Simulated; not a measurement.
Input file:

```yaml
crystal:
  lattice:
    - [2.8048707406, 0.0, 0.0]
    - [-1.4024353703, 2.4290684489, 0.0]
    - [0.0, 0.0, 40.273250314]
  atoms:
    - { symbol: O, position: [0.9973932847, 0.9947865694, 0.4113974524] }
    - { symbol: Ni, position: [0.3307263036, 0.6614526071, 0.4352136649] }
    - { symbol: O, position: [0.6640593225, 0.3281186449, 0.4590298775] }
    - { symbol: O, position: [0.9973932847, 0.9947865694, 0.5409701225] }
    - { symbol: Ni, position: [0.3307263036, 0.6614526071, 0.5647863351] }
    - { symbol: O, position: [0.6640593225, 0.3281186449, 0.5886025476] }
  periodic: [true, true, false]
basis:
  ecutwfc: 420
kpoints:
  mp_grid: { grid: [12, 12, 1] }
  band_path:
    path:
      - [0, 0, 0]
      - [0.5, 0, 0]
      - [0.3333333333333, 0.3333333333333, 0]
      - [0, 0, 0]
    npoints: 8
hamiltonian:
  xc: pbe
  dispersion: d3bj
  hubbard: { sites: [{ species: Ni, l: d, u_eff: 6.2 }] }
scf:
  occupations: { method: gaussian, width: 0.02 }
output:
  forces: true
  stress: true
  eigenvalues: true
  write_density: true
  write_potential: true
  elf: true
  volumetric_format: npy
relax:
  adjacent_minimum: "off"
  f_tol: 0.01
  max_steps: 50
  constraints: [{ sites: [0, 3], fix: xy }]
```

Launched with
```bash
dft run input.yaml --threads 4 --pin off --max-ram 10240MiB --backend cpu --events-out ev --progress --plain --runs-dir out
```

All numbers below come from DFT PBE+U+D3(BJ), scalar-relativistic, plane waves, PAW.

Part of what the program printed, abridged (iterations and final results):

```
SCF iter   1: F=—  HF=-13936.292536 eV  |F-HF|=—  |Δ(HF+E_count)|=         —  Δρ=6.25e-2  dr2=5.89e0  ethr=3.10e-3  ⟨swp⟩=13.3  Hψ=9985  notcnv=0
SCF iter   2: F=—  HF=-13938.467900 eV  |F-HF|=—  |Δ(HF+E_count)|=    2.18e0  Δρ=7.77e-2  dr2=1.18e1  ethr=3.10e-3  ⟨swp⟩=5.2  Hψ=4786  notcnv=0  defer=86
SCF iter   3: F=—  HF=-13937.861743 eV  |F-HF|=—  |Δ(HF+E_count)|=   6.06e-1  Δρ=5.79e-2  dr2=5.98e0  ethr=3.10e-3  ⟨swp⟩=4.2  Hψ=4188  notcnv=0  defer=86
SCF iter   4: F=—  HF=-13937.795050 eV  |F-HF|=—  |Δ(HF+E_count)|=   6.67e-2  Δρ=2.97e-2  dr2=1.62e0  ethr=3.10e-3  ⟨swp⟩=2.7  Hψ=2850  notcnv=0  defer=86
SCF iter   5: F=—  HF=-13937.777077 eV  |F-HF|=—  |Δ(HF+E_count)|=   1.80e-2  Δρ=6.58e-3  dr2=8.68e-2  ethr=2.70e-3  ⟨swp⟩=3.1  Hψ=2508  notcnv=0  defer=86
SCF iter   6: F=—  HF=-13937.775835 eV  |F-HF|=—  |Δ(HF+E_count)|=   1.24e-3  Δρ=2.02e-3  dr2=1.63e-2  ethr=1.45e-4  ⟨swp⟩=3.0  Hψ=3363  notcnv=0  defer=86
SCF iter   7: F=—  HF=-13937.775299 eV  |F-HF|=—  |Δ(HF+E_count)|=   5.36e-4  Δρ=7.66e-4  dr2=2.40e-3  ethr=2.71e-5  ⟨swp⟩=2.7  Hψ=2749  notcnv=0  defer=86
SCF iter   8: F=—  HF=-13937.775281 eV  |F-HF|=—  |Δ(HF+E_count)|=   1.72e-5  Δρ=3.32e-4  dr2=2.39e-4  ethr=4.01e-6  ⟨swp⟩=2.4  Hψ=2345  notcnv=0  defer=86
SCF iter   9: F=—  HF=-13937.775326 eV  |F-HF|=—  |Δ(HF+E_count)|=   4.45e-5  Δρ=3.73e-4  dr2=3.01e-4  ethr=3.98e-7  ⟨swp⟩=3.2  Hψ=3261  notcnv=0  defer=86
SCF iter  10: F=—  HF=-13937.775300 eV  |F-HF|=—  |Δ(HF+E_count)|=   2.63e-5  Δρ=9.92e-5  dr2=1.96e-5  ethr=3.98e-7  ⟨swp⟩=1.7  Hψ=1829  notcnv=0  defer=86
SCF iter  11: F=—  HF=-13937.775306 eV  |F-HF|=—  |Δ(HF+E_count)|=   6.08e-6  Δρ=1.11e-4  dr2=2.68e-5  ethr=3.27e-8  ⟨swp⟩=2.8  Hψ=3107  notcnv=0  defer=86
SCF iter  12: F=—  HF=-13937.775304 eV  |F-HF|=—  |Δ(HF+E_count)|=   1.50e-6  Δρ=6.08e-5  dr2=1.91e-5  ethr=3.27e-8  ⟨swp⟩=2.6  Hψ=2413  notcnv=0  defer=86
SCF iter  13: F=-13937.775303 eV  HF=-13937.775303 eV  |F-HF|=1.65e-8  |Δ(HF+E_count)|=   1.51e-6  Δρ=1.05e-5  dr2=2.65e-7  ethr=4.17e-9  ⟨swp⟩=30.7  Hψ=21160  notcnv=0
SCF 1 converged in 13 iterations: F = -13937.775303 eV  dr2 = 2.65e-7
relax step   1: F+E_penalty+E_count = -13937.77530263 eV  Δ(F+E_penalty+E_count) = +0.000e0 eV  max|allowed force component| = 3.983e-2 eV/Å  Δτ_max = 0.0000 Å  (13 SCF iters, dr2 threshold 2.50e-6 eV, accepted)
Initial density: handed on by an earlier stage of this run
Initial wavefunctions: those handed on with the density
SCF iter   1: F=—  HF=-13936.978329 eV  |F-HF|=—  |Δ(HF+E_count)|=         —  Δρ=4.55e-2  dr2=1.05e0  ethr=1.76e-3  ⟨swp⟩=1.2  Hψ=9103  notcnv=0  defer=34
SCF iter   2: F=—  HF=-13937.930818 eV  |F-HF|=—  |Δ(HF+E_count)|=   9.52e-1  Δρ=3.90e-2  dr2=5.19e0  ethr=1.75e-3  ⟨swp⟩=3.5  Hψ=2815  notcnv=0  defer=34  recentre
SCF iter   3: F=—  HF=-13937.470049 eV  |F-HF|=—  |Δ(HF+E_count)|=   4.61e-1  Δρ=3.20e-2  dr2=7.12e-1  ethr=1.75e-3  ⟨swp⟩=3.9  Hψ=3646  notcnv=0  defer=84
SCF iter   4: F=—  HF=-13937.682640 eV  |F-HF|=—  |Δ(HF+E_count)|=   2.13e-1  Δρ=1.71e-2  dr2=1.10e-1  ethr=1.19e-3  ⟨swp⟩=2.1  Hψ=1761  notcnv=0  defer=86
SCF iter   5: F=—  HF=-13937.799890 eV  |F-HF|=—  |Δ(HF+E_count)|=   1.17e-1  Δρ=1.92e-3  dr2=6.21e-3  ethr=1.83e-4  ⟨swp⟩=3.3  Hψ=3502  notcnv=0  defer=86
SCF iter   6: F=—  HF=-13937.798733 eV  |F-HF|=—  |Δ(HF+E_count)|=   1.16e-3  Δρ=1.34e-3  dr2=4.21e-3  ethr=1.03e-5  ⟨swp⟩=3.5  Hψ=3432  notcnv=0  defer=86
SCF iter   7: F=—  HF=-13937.798986 eV  |F-HF|=—  |Δ(HF+E_count)|=   2.53e-4  Δρ=1.16e-3  dr2=3.38e-3  ethr=7.02e-6  ⟨swp⟩=1.7  Hψ=1704  notcnv=0  defer=86
SCF iter   8: F=—  HF=-13937.798632 eV  |F-HF|=—  |Δ(HF+E_count)|=   3.54e-4  Δρ=3.00e-4  dr2=2.01e-4  ethr=5.64e-6  ⟨swp⟩=2.2  Hψ=1864  notcnv=0  defer=86
SCF iter   9: F=—  HF=-13937.798673 eV  |F-HF|=—  |Δ(HF+E_count)|=   4.14e-5  Δρ=2.47e-4  dr2=1.70e-4  ethr=3.35e-7  ⟨swp⟩=3.1  Hψ=3419  notcnv=0  defer=86
SCF iter  10: F=—  HF=-13937.798656 eV  |F-HF|=—  |Δ(HF+E_count)|=   1.71e-5  Δρ=1.15e-4  dr2=5.26e-5  ethr=2.84e-7  ⟨swp⟩=2.4  Hψ=2121  notcnv=0  defer=86
SCF iter  11: F=—  HF=-13937.798718 eV  |F-HF|=—  |Δ(HF+E_count)|=   6.23e-5  Δρ=3.67e-5  dr2=3.38e-6  ethr=8.77e-8  ⟨swp⟩=2.0  Hψ=1996  notcnv=0  defer=86
SCF iter  12: F=—  HF=-13937.798719 eV  |F-HF|=—  |Δ(HF+E_count)|=   7.60e-7  Δρ=4.94e-5  dr2=5.13e-6  ethr=5.63e-9  ⟨swp⟩=3.4  Hψ=3370  notcnv=0  defer=86
SCF iter  13: F=—  HF=-13937.798719 eV  |F-HF|=—  |Δ(HF+E_count)|=   4.38e-7  Δρ=1.49e-5  dr2=4.32e-7  ethr=5.63e-9  ⟨swp⟩=1.7  Hψ=1870  notcnv=0  defer=86
SCF iter  14: F=—  HF=-13937.798719 eV  |F-HF|=—  |Δ(HF+E_count)|=   6.96e-8  Δρ=9.26e-6  dr2=1.76e-7  ethr=7.20e-10  ⟨swp⟩=3.0  Hψ=3120  notcnv=0  defer=86
SCF iter  15: F=-13937.798719 eV  HF=-13937.798719 eV  |F-HF|=3.06e-8  |Δ(HF+E_count)|=   5.38e-9  Δρ=3.72e-6  dr2=3.25e-8  ethr=1.67e-10  ⟨swp⟩=28.0  Hψ=16535  notcnv=0
SCF 2 converged in 15 iterations: F = -13937.798719 eV  dr2 = 3.25e-8
relax step   2: F+E_penalty+E_count = -13937.79871877 eV  Δ(F+E_penalty+E_count) = -2.342e-2 eV  max|allowed force component| = 4.104e-2 eV/Å  Δτ_max = 0.1950 Å  (15 SCF iters, accepted)
SCF iter   1: F=—  HF=-13936.995695 eV  |F-HF|=—  |Δ(HF+E_count)|=         —  Δρ=4.53e-2  dr2=1.05e0  ethr=1.75e-3  ⟨swp⟩=1.2  Hψ=8563  notcnv=0  defer=36
SCF iter   2: F=—  HF=-13937.945936 eV  |F-HF|=—  |Δ(HF+E_count)|=   9.50e-1  Δρ=3.90e-2  dr2=5.24e0  ethr=1.74e-3  ⟨swp⟩=3.4  Hψ=2752  notcnv=0  defer=36  recentre
SCF iter   3: F=—  HF=-13937.481698 eV  |F-HF|=—  |Δ(HF+E_count)|=   4.64e-1  Δρ=3.19e-2  dr2=7.10e-1  ethr=1.74e-3  ⟨swp⟩=4.0  Hψ=3647  notcnv=0  defer=85
SCF iter   4: F=—  HF=-13937.692958 eV  |F-HF|=—  |Δ(HF+E_count)|=   2.11e-1  Δρ=1.70e-2  dr2=1.05e-1  ethr=1.18e-3  ⟨swp⟩=2.3  Hψ=1822  notcnv=0  defer=86
SCF iter   5: F=—  HF=-13937.809045 eV  |F-HF|=—  |Δ(HF+E_count)|=   1.16e-1  Δρ=1.83e-3  dr2=5.86e-3  ethr=1.75e-4  ⟨swp⟩=3.7  Hψ=3741  notcnv=0  defer=86
SCF iter   6: F=—  HF=-13937.808166 eV  |F-HF|=—  |Δ(HF+E_count)|=   8.79e-4  Δρ=1.21e-3  dr2=2.73e-3  ethr=9.77e-6  ⟨swp⟩=3.2  Hψ=3204  notcnv=0  defer=86
SCF iter   7: F=—  HF=-13937.808340 eV  |F-HF|=—  |Δ(HF+E_count)|=   1.74e-4  Δρ=8.26e-4  dr2=1.72e-3  ethr=4.56e-6  ⟨swp⟩=1.6  Hψ=1887  notcnv=0  defer=86
SCF iter   8: F=—  HF=-13937.808211 eV  |F-HF|=—  |Δ(HF+E_count)|=   1.29e-4  Δρ=1.19e-4  dr2=3.50e-5  ethr=2.86e-6  ⟨swp⟩=2.6  Hψ=2526  notcnv=0  defer=86
SCF iter   9: F=—  HF=-13937.808290 eV  |F-HF|=—  |Δ(HF+E_count)|=   7.94e-5  Δρ=2.18e-4  dr2=2.52e-4  ethr=5.84e-8  ⟨swp⟩=3.9  Hψ=4003  notcnv=0  defer=86
SCF iter  10: F=—  HF=-13937.808283 eV  |F-HF|=—  |Δ(HF+E_count)|=   6.88e-6  Δρ=1.77e-4  dr2=1.59e-4  ethr=5.84e-8  ⟨swp⟩=2.4  Hψ=2595  notcnv=0  defer=86
SCF iter  11: F=—  HF=-13937.808272 eV  |F-HF|=—  |Δ(HF+E_count)|=   1.07e-5  Δρ=5.15e-5  dr2=1.24e-5  ethr=5.84e-8  ⟨swp⟩=2.4  Hψ=2043  notcnv=0  defer=86
SCF iter  12: F=—  HF=-13937.808272 eV  |F-HF|=—  |Δ(HF+E_count)|=   2.38e-7  Δρ=3.70e-5  dr2=3.26e-6  ethr=2.06e-8  ⟨swp⟩=2.3  Hψ=2373  notcnv=0  defer=86
SCF iter  13: F=-13937.808272 eV  HF=-13937.808272 eV  |F-HF|=2.18e-9  |Δ(HF+E_count)|=   2.41e-7  Δρ=6.14e-6  dr2=7.09e-8  ethr=1.75e-10  ⟨swp⟩=29.3  Hψ=19072  notcnv=0
SCF 3 converged in 13 iterations: F = -13937.808272 eV  dr2 = 7.09e-8
relax step   3: F+E_penalty+E_count = -13937.80827184 eV  Δ(F+E_penalty+E_count) = -9.553e-3 eV  max|allowed force component| = 5.551e-2 eV/Å  Δτ_max = 0.1941 Å  (13 SCF iters, dr2 threshold 1.05e-7 eV, accepted)
SCF iter   1: F=—  HF=-13937.769944 eV  |F-HF|=—  |Δ(HF+E_count)|=         —  Δρ=1.14e-2  dr2=6.16e-2  ethr=9.85e-4  ⟨swp⟩=3.7  Hψ=3768  notcnv=0  defer=76
SCF iter   2: F=—  HF=-13937.814327 eV  |F-HF|=—  |Δ(HF+E_count)|=   4.44e-2  Δρ=8.51e-3  dr2=2.65e-1  ethr=1.03e-4  ⟨swp⟩=4.0  Hψ=3875  notcnv=0  defer=86  recentre
SCF iter   3: F=—  HF=-13937.791966 eV  |F-HF|=—  |Δ(HF+E_count)|=   2.24e-2  Δρ=7.74e-3  dr2=4.82e-2  ethr=1.03e-4  ⟨swp⟩=3.3  Hψ=2436  notcnv=0  defer=86
SCF iter   4: F=—  HF=-13937.801751 eV  |F-HF|=—  |Δ(HF+E_count)|=   9.78e-3  Δρ=4.24e-3  dr2=5.43e-3  ethr=8.03e-5  ⟨swp⟩=2.3  Hψ=1901  notcnv=0  defer=86
SCF iter   5: F=—  HF=-13937.809009 eV  |F-HF|=—  |Δ(HF+E_count)|=   7.26e-3  Δρ=5.47e-4  dr2=5.23e-4  ethr=9.05e-6  ⟨swp⟩=3.2  Hψ=3486  notcnv=0  defer=86
SCF iter   6: F=—  HF=-13937.809014 eV  |F-HF|=—  |Δ(HF+E_count)|=   5.34e-6  Δρ=3.13e-4  dr2=1.70e-4  ethr=8.72e-7  ⟨swp⟩=2.6  Hψ=2415  notcnv=0  defer=86
SCF iter   7: F=—  HF=-13937.809010 eV  |F-HF|=—  |Δ(HF+E_count)|=   4.49e-6  Δρ=1.16e-4  dr2=3.78e-5  ethr=2.84e-7  ⟨swp⟩=2.6  Hψ=2705  notcnv=0  defer=86
SCF iter   8: F=-13937.809005 eV  HF=-13937.809006 eV  |F-HF|=7.20e-7  |Δ(HF+E_count)|=   3.75e-6  Δρ=1.85e-5  dr2=1.38e-6  ethr=5.14e-9  ⟨swp⟩=28.5  Hψ=21039  notcnv=0
SCF 4 converged in 8 iterations: F = -13937.809005 eV  dr2 = 1.38e-6
relax step   4: F+E_penalty+E_count = -13937.80900535 eV  Δ(F+E_penalty+E_count) = -7.335e-4 eV  max|allowed force component| = 1.534e-2 eV/Å  Δτ_max = 0.0467 Å  (8 SCF iters, dr2 threshold 3.08e-6 eV, accepted)
SCF iter   1: F=—  HF=-13937.807778 eV  |F-HF|=—  |Δ(HF+E_count)|=         —  Δρ=1.97e-3  dr2=1.70e-3  ethr=2.99e-5  ⟨swp⟩=2.0  Hψ=3325  notcnv=0  defer=86
SCF iter   2: F=—  HF=-13937.809082 eV  |F-HF|=—  |Δ(HF+E_count)|=   1.30e-3  Δρ=1.40e-3  dr2=6.75e-3  ethr=2.84e-6  ⟨swp⟩=3.6  Hψ=3753  notcnv=0  defer=86
SCF iter   3: F=—  HF=-13937.808987 eV  |F-HF|=—  |Δ(HF+E_count)|=   9.49e-5  Δρ=1.04e-3  dr2=2.94e-3  ethr=2.84e-6  ⟨swp⟩=2.4  Hψ=2435  notcnv=0  defer=86
SCF iter   4: F=—  HF=-13937.809022 eV  |F-HF|=—  |Δ(HF+E_count)|=   3.49e-5  Δρ=4.77e-4  dr2=6.36e-4  ethr=2.84e-6  ⟨swp⟩=1.5  Hψ=1685  notcnv=0  defer=86
SCF iter   5: F=—  HF=-13937.809025 eV  |F-HF|=—  |Δ(HF+E_count)|=   3.21e-6  Δρ=1.09e-4  dr2=3.32e-5  ethr=1.06e-6  ⟨swp⟩=1.8  Hψ=1942  notcnv=0  defer=86
SCF iter   6: F=—  HF=-13937.809097 eV  |F-HF|=—  |Δ(HF+E_count)|=   7.10e-5  Δρ=3.50e-5  dr2=1.99e-6  ethr=5.53e-8  ⟨swp⟩=3.5  Hψ=3331  notcnv=0  defer=86
SCF iter   7: F=—  HF=-13937.809097 eV  |F-HF|=—  |Δ(HF+E_count)|=   7.81e-8  Δρ=8.11e-6  dr2=1.46e-7  ethr=3.32e-9  ⟨swp⟩=3.3  Hψ=3113  notcnv=0  defer=86
SCF iter   8: F=—  HF=-13937.809097 eV  |F-HF|=—  |Δ(HF+E_count)|=   8.76e-8  Δρ=5.24e-6  dr2=1.10e-7  ethr=1.67e-10  ⟨swp⟩=25.9  Hψ=17333  notcnv=0
SCF iter   9: F=—  HF=-13937.809097 eV  |F-HF|=—  |Δ(HF+E_count)|=   2.16e-8  Δρ=5.61e-6  dr2=1.77e-7  ethr=1.67e-10  ⟨swp⟩=13.2  Hψ=13155  notcnv=0
SCF iter  10: F=-13937.809097 eV  HF=-13937.809097 eV  |F-HF|=3.16e-8  |Δ(HF+E_count)|=   4.91e-9  Δρ=2.69e-6  dr2=3.71e-8  ethr=1.67e-10  ⟨swp⟩=11.1  Hψ=12537  notcnv=0
SCF 5 converged in 10 iterations: F = -13937.809097 eV  dr2 = 3.71e-8
relax step   5: F+E_penalty+E_count = -13937.80909666 eV  Δ(F+E_penalty+E_count) = -9.132e-5 eV  max|allowed force component| = 1.016e-2 eV/Å  Δτ_max = 0.0082 Å  (10 SCF iters, accepted)
SCF iter   1: F=—  HF=-13937.808410 eV  |F-HF|=—  |Δ(HF+E_count)|=         —  Δρ=1.37e-3  dr2=7.98e-4  ethr=1.34e-5  ⟨swp⟩=2.0  Hψ=3329  notcnv=0  defer=86
SCF iter   2: F=—  HF=-13937.809042 eV  |F-HF|=—  |Δ(HF+E_count)|=   6.32e-4  Δρ=9.52e-4  dr2=2.98e-3  ethr=1.33e-6  ⟨swp⟩=3.4  Hψ=3451  notcnv=0  defer=86
SCF iter   3: F=—  HF=-13937.809025 eV  |F-HF|=—  |Δ(HF+E_count)|=   1.70e-5  Δρ=7.27e-4  dr2=1.50e-3  ethr=1.33e-6  ⟨swp⟩=2.6  Hψ=2307  notcnv=0  defer=86
SCF iter   4: F=—  HF=-13937.809039 eV  |F-HF|=—  |Δ(HF+E_count)|=   1.42e-5  Δρ=3.37e-4  dr2=3.22e-4  ethr=1.33e-6  ⟨swp⟩=1.4  Hψ=1733  notcnv=0  defer=86
SCF iter   5: F=—  HF=-13937.809044 eV  |F-HF|=—  |Δ(HF+E_count)|=   4.44e-6  Δρ=7.72e-5  dr2=1.88e-5  ethr=5.36e-7  ⟨swp⟩=1.9  Hψ=1855  notcnv=0  defer=86
SCF iter   6: F=—  HF=-13937.809117 eV  |F-HF|=—  |Δ(HF+E_count)|=   7.38e-5  Δρ=2.63e-5  dr2=1.07e-6  ethr=3.14e-8  ⟨swp⟩=3.5  Hψ=3330  notcnv=0  defer=86
SCF iter   7: F=—  HF=-13937.809118 eV  |F-HF|=—  |Δ(HF+E_count)|=   2.29e-7  Δρ=2.33e-5  dr2=1.34e-6  ethr=1.79e-9  ⟨swp⟩=3.3  Hψ=3418  notcnv=0  defer=86
SCF iter   8: F=—  HF=-13937.809118 eV  |F-HF|=—  |Δ(HF+E_count)|=   9.87e-8  Δρ=8.40e-6  dr2=1.86e-7  ethr=1.79e-9  ⟨swp⟩=1.5  Hψ=1697  notcnv=0  defer=86
SCF iter   9: F=—  HF=-13937.809118 eV  |F-HF|=—  |Δ(HF+E_count)|=   4.00e-8  Δρ=7.64e-6  dr2=3.35e-7  ethr=1.67e-10  ⟨swp⟩=25.2  Hψ=16643  notcnv=0
SCF iter  10: F=-13937.809118 eV  HF=-13937.809118 eV  |F-HF|=1.45e-8  |Δ(HF+E_count)|=   2.29e-8  Δρ=2.99e-6  dr2=1.83e-8  ethr=1.67e-10  ⟨swp⟩=12.9  Hψ=14345  notcnv=0
SCF 6 converged in 10 iterations: F = -13937.809118 eV  dr2 = 1.83e-8
relax step   6: F+E_penalty+E_count = -13937.80911753 eV  Δ(F+E_penalty+E_count) = -2.087e-5 eV  max|allowed force component| = 4.911e-4 eV/Å  Δτ_max = 0.0057 Å  (10 SCF iters, accepted)
WARN: The output density's exchange-correlation potential varies sharply where the density is thin. Do not read a vacuum level from v_tot or v_xc, or from such a field of the output density. On a cell that repeats whose density bears no net charge and no dipole along the vacuum's axis use v_es (v_loc + v_h of the components); under efield.dipole_correction with no amplitude use v_es + v_field, which holds any external_charges[].barrier, or the levels of the report's work_function block, which leave it out; under a non-zero efield.amplitude the vacuum is tilted and has no level; on a cell that repeats and bears such a dipole with no correction it is tilted too, and efield.dipole_correction wi ...
SCF converged after 10 iterations
Free energy (F): -13937.809118 eV
Harris-Foulkes:  -13937.809118 eV  (|F-HF|=1.45e-8)
Internal energy: -13937.809118 eV  (E = F + TS)
E sigma→0 (E₀):  -13937.809118 eV
Fermi energy:    -7.781618 eV
--- Per-component energies (eV) ---
  E_band       = -1947.851880
  E_kinetic    = 1246.969990
  E_local      = -362605.164350  (includes V_loc(G=0)·N_el)
  E_nonlocal   = 1447.767203
  E_hartree    = 179873.733969
  E_xc         = -461.465428
  E_vxc        = -590.966484  (∫ρ·V_xc dr)
  E_hubbard    = 6.330396  (on-site DFT+U / exact-exchange correction)
  E_vhub       = -38.147419  (the Hubbard potential's part of the band-sum identity)
  E_paw        = -3870.977223  (= ΣΔE_a)
  E_vpaw       = -1155.812290  (= ΣTr[D̂ρ^β])
  E_aug_tail   = 0.009573  (compensation charges beyond the density's cutoff)
  E_ewald      = 170425.763808
  E_disp       = -0.777056  (pairwise vdW)
  E_smearing   =  0.000000  (= −TS)
--- Forces (eV/Å), atoms counted from 1 ---
  atom   1  O      0.00000000    -0.00000156     0.00008978
  atom   2  Ni     0.00000000     0.00000013     0.00030875
  atom   3  O      0.00000000    -0.00000058    -0.00048741
  atom   4  O      0.00000000     0.00000242     0.00045841
  atom   5  Ni     0.00000000    -0.00000010    -0.00023636
  atom   6  O      0.00000000    -0.00000038    -0.00011085
--- 2D stress c σ (N/m, compression-positive) ---
        0.151447       0.000000       0.000000
        0.000000       0.153306       0.000000
        0.000000       0.000000       0.000000
  P = ½ c Tr σ = 0.1524 N/m
--- Band table (eV; the first three rows and the last of 43) ---
  k-point 0: bands = ["-111.8259", "-111.8259", "-72.2678", "-72.2678", "-72.2678", "-72.2677", "-71.9874", "-71.9874", "-27.4556", "-27.3802", "-25.2639", "-25.1380", "-14.8832", "-14.6112", "-14.0441", "-14.0440", "-14.0385", "-14.0384", "-12.1379", "-12.1379", "-12.1362", "-12.1362", "-9.9437", "-9.5405", "-9.4861", "-9.0241", "-9.0241", "-8.9978", "-8.9978", "-8.8393", "-5.8292", "-5.8292", "-5.8000", "-5.8000", "-0.7015", "-0.5580"]
  k-point 1: bands = ["-111.8256", "-111.8256", "-72.2711", "-72.2711", "-72.2686", "-72.2686", "-71.9869", "-71.9869", "-27.3655", "-27.2911", "-25.2641", "-25.1436", "-14.7918", "-14.5309", "-14.1398", "-14.1226", "-13.9593", "-13.9532", "-12.2224", "-12.2172", "-12.1844", "-12.1709", "-9.9744", "-9.7705", "-9.4947", "-9.1040", "-9.0735", "-9.0399", "-9.0097", "-8.6808", "-6.0477", "-6.0306", "-5.8700", "-5.8379", "-0.4710", "-0.3618"]
  k-point 2: bands = ["-111.8247", "-111.8246", "-72.2802", "-72.2802", "-72.2708", "-72.2708", "-71.9856", "-71.9856", "-27.1088", "-27.0380", "-25.2674", "-25.1621", "-14.5805", "-14.4102", "-14.3349", "-14.2035", "-13.7113", "-13.7041", "-12.4348", "-12.4245", "-12.3528", "-12.3062", "-10.3476", "-10.2738", "-9.4629", "-9.1402", "-9.1364", "-9.0987", "-9.0210", "-8.5657", "-6.5741", "-6.5141", "-5.9524", "-5.9138", "0.1371", "0.1901"]
  k-point 42: bands = ["-111.8212", "-111.8212", "-72.3079", "-72.3079", "-72.2893", "-72.2893", "-71.9802", "-71.9802", "-25.8183", "-25.7822", "-25.3595", "-25.3312", "-14.8310", "-14.7519", "-14.2618", "-14.2081", "-13.1406", "-13.0363", "-12.5011", "-12.4411", "-11.8658", "-11.7753", "-11.6344", "-11.6140", "-10.6823", "-10.6578", "-10.2160", "-10.1352", "-9.3679", "-9.2097", "-6.6495", "-6.5132", "-6.4076", "-6.3874", "3.9689", "3.9696"]
  the weakly bound empty levels are not read free of the cell's end (hubbard_term)
Occupation matrices written to <dir>
--- Relaxed structure (6 steps of the walk, 6 accepted, 0 SCFs on fresh bases) ---
  F+E_penalty+E_count = -13937.80911753 eV   max|allowed force component| = 4.911e-4 eV/Å
  cell:  # Å, volume = 274.3906 Å³
    - [2.8048707406, 0.0, 0.0]
    - [-1.4024353703, 2.4290684489, 0.0]
    - [0.0, 0.0, 40.273250314]
  atoms:
    - { symbol: O, position: [0.99739328, 0.99478656, 0.42024737] }
    - { symbol: Ni, position: [0.33072735, 0.66145471, 0.44407200] }
    - { symbol: O, position: [0.66406143, 0.32812286, 0.46781884] }
    - { symbol: O, position: [0.99739328, 0.99478656, 0.53218118] }
    - { symbol: Ni, position: [0.33072738, 0.66145476, 0.55592794] }
    - { symbol: O, position: [0.66406148, 0.32812296, 0.57975263] }
```

The relaxation met its thresholds.

It took 110 s on 4 threads of Arm Neoverse V2, on a shared host, peak memory 0.83 GiB.